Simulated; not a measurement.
Debugging a calculation of the elastic constants of PbS, space group P-6m2 (unnamed code's Python interface).

`elastic_pbs.py`
```python
"""Stiffness tensor and moduli of PbS."""

import warnings

import dft
import numpy as np

warnings.simplefilter("ignore", dft.DeckWarning)

lattice = dft.Lattice.of(
    (4.089698, 0.0, 0.0),
    (-2.044849, 3.541782, 0.0),
    (0.0, 0.0, 3.788167),
)
sites = [
    ("Pb", (0.0, 0.0, 0.0)),
    ("S", (2 / 3, 1 / 3, 0.5)),
]
crystal = dft.Crystal(lattice=lattice)
for symbol, position in sites:
    crystal = crystal.atom(symbol, position)

setup = crystal.calculation()
setup = setup.functional("LDA").pseudopotentials("paw")
setup = setup.occupations("fixed").scf(tolerance=1e-09)
setup = setup.kpoints(6, 6, 6)
done = setup.elastic("clamped_ion").run(threads=1, backend="cpu")
elastic = done.elastic

print("C_ij (GPa), Voigt order xx yy zz yz xz xy")
for row in elastic.c_gpa:
    print(" ".join(f"{value:8.1f}" for value in row))
print("smallest eigenvalue of C:", round(elastic.stability.min_eigenvalue_gpa, 1), "GPa; tensor positive definite:", elastic.stability.min_eigenvalue_gpa > 0)
# averaged moduli need a positive definite tensor
if elastic.stability.min_eigenvalue_gpa > 0:
    m = elastic.moduli
    anisotropy = 5 * m.g_voigt_gpa / m.g_reuss_gpa + m.k_voigt_gpa / m.k_reuss_gpa - 6
    print(f"Voigt K {m.k_voigt_gpa:.1f} G {m.g_voigt_gpa:.1f}; Reuss K {m.k_reuss_gpa:.1f} G {m.g_reuss_gpa:.1f}; universal anisotropy index {anisotropy:.3f}")
```

```console
$ python elastic_pbs.py
RunWarning: iter 1: σ=0 fill of 10 bands saw a band overlap (occupied 7.5888 eV > unoccupied 6.8807 eV) — on an unconverged iterate often a transient of an unconverged empty band; one that stands at the close is told there (band_overlap_at_count); if the run fails to converge, the spectrum is likely genuinely metallic [...]
RunWarning: the bands overlap at the fill by count (10 filled at each k-point of a channel): the highest filled level, 7.500522 eV at k-index 24, stands 0.5963 eV over the lowest empty one, 6.904263 eV at k-index 27, so that a fill of the lowest levels lies lower and no gap is reported. A metal, or a carrier in a [...]
C_ij (GPa), Voigt order xx yy zz yz xz xy
    50.5     39.1     26.2      0.0      0.0      0.0
    39.1     50.5     26.2      0.0      0.0      0.0
    25.6     25.6    114.2      0.0      0.0      0.0
     0.0      0.0      0.0     13.5      0.0      0.0
     0.0      0.0      0.0      0.0     13.5      0.0
    -0.0      0.0     -0.0      0.0      0.0      5.7
smallest eigenvalue of C: 5.7 GPa; tensor positive definite: True
Voigt K 44.1 G 14.8; Reuss K 41.5 G 9.4; universal anisotropy index 2.925
```
(Warnings from the package without file and line, shortened, repeats left out.)

The script ran to its end, but the result can't be trusted. Why?

The fault: fixed occupations, though the bands overlap at this level of theory. The correction:

```diff
--- before
+++ after
@@ -24,3 +24,3 @@
 setup = setup.functional("LDA").pseudopotentials("paw")
-setup = setup.occupations("fixed").scf(tolerance=1e-09)
+setup = setup.occupations("fermi_dirac", width=0.1).scf(tolerance=1e-09)
 setup = setup.kpoints(6, 6, 6)
```

After the fix:

```console
$ python elastic_pbs.py
C_ij (GPa), Voigt order xx yy zz yz xz xy
    49.2     36.4     24.7      0.0      0.0      0.0
    36.4     49.2     24.7      0.0      0.0     -0.0
    24.3     24.3    113.6      0.0      0.0      0.0
     0.0      0.0      0.0     13.4      0.0      0.0
     0.0      0.0      0.0      0.0     13.4      0.0
     0.0     -0.0      0.0      0.0      0.0      6.4
smallest eigenvalue of C: 6.4 GPa; tensor positive definite: True
Voigt K 42.5 G 15.1; Reuss K 39.7 G 10.1; universal anisotropy index 2.504
```

The mesh is modest for a metal, so energies can be off by several to tens of meV an atom and pressures by half a GPa or more; differences at equal mesh fare better. A positive definite tensor excludes instabilities under uniform strain alone; phonons elsewhere in the zone can still be imaginary. The program warned that this SCF threshold is loose for forces or stresses. The cell stands under -4.5 GPa at these settings. Spin-orbit coupling, which matters for elements this heavy, is left out. These are clamped-ion constants: where atoms have free coordinates under strain, the relaxed-ion ones can be far smaller or negative, so this tensor doesn't settle whether the crystal is stable. The structure comes from a database of computed cells and needn't be a stable or known phase. The constants belong to the cell that was strained; where it wasn't relaxed first it may be under stress. The script silences the warnings on its input, which a real study should read. Finished in 33 s on 1 thread of Arm Neoverse V1, with other jobs on the host, peak memory 0.44 GiB.

(A comment or docstring line of the script was reworded after the run, the code is as it ran.)
